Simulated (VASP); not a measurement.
Wanted: the native input for a VASP 6.6.1 run.

```
Task                   : single point
Functional             : RPBE
Potentials or basis    : VASP PAW PBE potentials, release 64 (Zr_sv, Cu, P, Si)
Cutoff                 : 520 eV
k mesh                 : 7 × 7 × 3
Occupations            : gaussian, width 0.05 eV
Spin                   : no spin polarisation
Further INCAR settings : ALGO = Normal; EDIFF = 1e-06
```

The structure of ZrCuSiP lies in POSCAR:

```
ZrCuSiP
1.0
    3.5934840000      0.0000000000      0.0000000000
    0.0000000000      3.5934840000      0.0000000000
    0.0000000000      0.0000000000      9.5263770000
Zr Cu P Si
2 2 2 2
Direct
    0.5000000000      0.0000000000      0.2286170000
    0.0000000000      0.5000000000      0.7713830000
    0.0000000000      0.0000000000      0.5000000000
    0.5000000000      0.5000000000      0.5000000000
    0.5000000000      0.0000000000      0.6718130000
    0.0000000000      0.5000000000      0.3281870000
    0.0000000000      0.0000000000      0.0000000000
    0.5000000000      0.5000000000      0.0000000000
```

The cell comes from a database or a generator and needn't be the stable form of this composition.

One way to write it, as run:

INCAR

```
SYSTEM = ZrCuSiP
  PREC = Accurate
  ENCUT = 520
  EDIFF = 1E-6
  ISMEAR = 0
  SIGMA = 0.05
  LREAL = .FALSE.
  LASPH = .TRUE.
  NELM = 60
  ALGO = Normal
  ISIF = 2
  LWAVE = .FALSE.
  LCHARG = .TRUE.
  GGA = RP
  LELF = .TRUE.
  LVHAR = .TRUE.
```

KPOINTS

```
Automatic mesh
0
G
  7 7 3
  0 0 0
```

Potentials or basis: VASP PAW PBE potentials, release 64 (Zr_sv, Cu, P, Si).

Run with:

```bash
$ cat potpaw_PBE.64/Zr_sv/POTCAR potpaw_PBE.64/Cu/POTCAR potpaw_PBE.64/P/POTCAR potpaw_PBE.64/Si/POTCAR > POTCAR
$ mpirun -np 1 vasp_std > vasp.out
```

Results of the run:

- Pressure: 2.2 GPa
- Largest force: 0.086 eV/Å
- Band gap on the k mesh: none (metal or under the smearing width)

Caveat: the PAW data sets were made with another functional, which shifts forces and pressure a little.

Wall time 110 s on 1 thread of Intel(R) Xeon(R) Platinum 8259CL CPU @ 2.50GHz (Skylake/Cascade Lake), with other jobs on the host, peak memory 0.27 GiB.
